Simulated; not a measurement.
## SrN2: one input, then a changed one

The cell comes from COD entry 1534678, which wasn't checked; take it as a given geometry.

First run: DFT, PBE, all-electron PAW with datasets made for the crystal, scalar-relativistic.

Command: `dft run input.yaml --threads 1 --pin off --max-ram 4096MiB --backend cpu --events-out ev --progress --plain --runs-dir out` The run took 67 s on 1 thread of Arm Neoverse V1, with other jobs on the host, peak memory 1.3 GiB.

```yaml
crystal:
  lattice:
    - [-1.90595, 1.90595, 3.1413]
    - [1.90595, -1.90595, 3.1413]
    - [1.90595, 1.90595, -3.1413]
  atoms:
    - { symbol: Sr, position: [0.0, 0.0, 0.0] }
    - { symbol: "N", position: [0.4024, 0.4024, 0.0] }
    - { symbol: "N", position: [0.5976, 0.5976, 0.0] }
kpoints:
  mp_grid: { grid: [11, 11, 11] }
  band_path:
    path:
      - [0.0, 0.0, 0.0]
      - [0.0, 0.0, 0.5]
      - [0.25, 0.25, 0.25]
      - [0.0, 0.5, 0.0]
      - [0.0, 0.0, 0.0]
      - [0.5, 0.5, -0.5]
      - [0.3420331288, 0.6579668712, -0.3420331288]
      - [-0.3420331288, 0.3420331288, 0.3420331288]
      - [0.0, 0.0, 0.0]
    npoints: 8
scf:
  occupations: { method: fermi_dirac, width: 0.01 }
hamiltonian:
  xc: pbe
  pseudopotentials: { kind: all_electron, datasets: crystal }
output:
  forces: true
  stress: true
  eigenvalues: true
  efg: { contact_densities: true }
```

Result: converged; pressure 3.03 GPa; largest force 1.533 eV/Å; no gap on the k mesh; 9 SCF iterations.

The input is then changed:

```diff
@@ -9,5 +9,5 @@
     - { symbol: "N", position: [0.5976, 0.5976, 0.0] }
 kpoints:
-  mp_grid: { grid: [11, 11, 11] }
+  mp_grid: { grid: [11, 11, 11], shift: [0.5, 0.5, 0.5] }
   band_path:
     path:
@@ -32,3 +32,5 @@
   eigenvalues: true
   efg: { contact_densities: true }
+basis:
+  xc_grid: 3
```

**Question.** What does the second run give?

**Answer.** It converged; energy at zero smearing -0.4 meV/atom from the first run; pressure 3.07 GPa; largest force 1.503 eV/Å; no gap on the k mesh; 8 SCF iterations.
